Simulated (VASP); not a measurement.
Runs of VASP 6.6.1 on Cu2O (Cuprite). The structure is cubic, space group Pn-3m (No. 224). The conventional cell has a = 4.260 Å, b = 4.260 Å, c = 4.260 Å, α = 90.00°, β = 90.00°, γ = 90.00°. Cu (site symmetry -3m) has 2 O at 1.84 Å as nearest neighbours. O (site symmetry -43m) is surrounded by 4 Cu at 1.84 Å. 

| task | level | potentials or basis | cell | cutoff (eV) | smearing | optimiser | other keys | gap on the mesh (eV) | pressure (GPa) |
| --- | --- | --- | --- | --- | --- | --- | --- | --- | --- |
| relaxation of cell and atoms | PBE+D4 | VASP PAW PBE potentials, release 64 (Cu, O) | relaxed | 600 | tetrahedron | vasp | - | 0.54 | 0.1 |
| single point | RPBE | VASP PAW PBE potentials, release 54 (Cu, O) | as given | 520 | gaussian 0.02 eV | - | - | 0.54 | 8.4 |
| band structure | BEEF-vdW | VASP PAW PBE potentials, release 64 (Cu_pv, O) | as given | 520 | gaussian 0.05 eV | - | - | (a) | - |
| electrostatic potential | vdW-DF | VASP PAW PBE potentials, release 64 (Cu_pv, O) | as given | 520 | gaussian 0.05 eV | - | LREAL = Auto; EDIFF = 1e-05; NBANDS = 41 | 0.67 | 8.4 |
| relaxation of the atoms | LDA | VASP PAW LDA potentials, release 64 (Cu, O_s) | atoms relaxed from: atoms moved at random, drawn with an rms of 0.1 Å | 400 | gaussian 0.05 eV | - | - | 0.55 | -7.6 |

Alike in all rows: no spin polarisation; k mesh 6 × 6 × 6.

**Question.** Fill in the values left out.

**Answer.** (a) 0.62.

Caveats: the PAW data sets were made with another functional, which shifts forces and pressure a little (some runs).

A k mesh can miss the band edges.

The runs don't all hold the same shells in valence.

Timing: 5 timed runs behind this (inputs of 6 atoms) needed 37 s to 30 min of wall time each (median 2.4 min), on one MPI rank of Intel Xeon Platinum 8488C (Sapphire Rapids). For example: RPBE single point, 37 s; PBE+D4 cell relaxation, 2.4 min; BEEF-vdW band structure, 2.8 min; LDA relaxation, 30 min. Launch command of the longest: `mpirun -np 1 vasp_std > vasp.out`. Each time covers all that its run computed. The hosts were shared, so the times are rough.
